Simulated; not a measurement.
Input and command of a calculation (plane waves; scalar-relativistic PAW potentials unless the input names others):

```yaml
crystal:
  lattice:
    - [4.8277049961, 0.0, 0.0]
    - [0.0, 4.8277049961, 0.0]
    - [0.0, 0.0, 3.2379909406]
  atoms:
    - { symbol: Sn, position: [0.0, 0.0, -0.0617666954] }
    - { symbol: Sn, position: [0.5, 0.5, 0.5] }
    - { symbol: O, position: [0.3066050863, 0.3066050863, 0.0] }
    - { symbol: O, position: [0.1933949137, 0.8066050863, 0.5] }
    - { symbol: O, position: [0.6933949137, 0.6933949137, 0.0] }
    - { symbol: O, position: [0.8066050863, 0.1933949137, 0.5] }
basis:
  ecutwfc: 420
kpoints:
  mp_grid: { grid: [6, 6, 8] }
hamiltonian:
  xc: pbe
scf:
  occupations: { method: gaussian, width: 0.05 }
  mixing: { algorithm: anderson, beta: 1.5, ndim: 1, preconditioner: none }
  max_iter: 50
output:
  forces: true
  eigenvalues: true
  stress: true
```

```bash
dft run input.yaml --threads 2 --pin off --max-ram 5120MiB --backend cpu --events-out ev --progress --plain --runs-dir out
```

Task: What is wrong with this input?

Result: The program refuses it, because of mixing far too strong (scf.mixing: not typed → {"algorithm": "anderson", "beta": 1.5, "ndim": 1, "preconditioner": "none"}). Without that key it is accepted.

Abridged log:
```
Error: invalid value for `scf.mixing.beta`: must be finite and in (0, 1]; got 1.5
```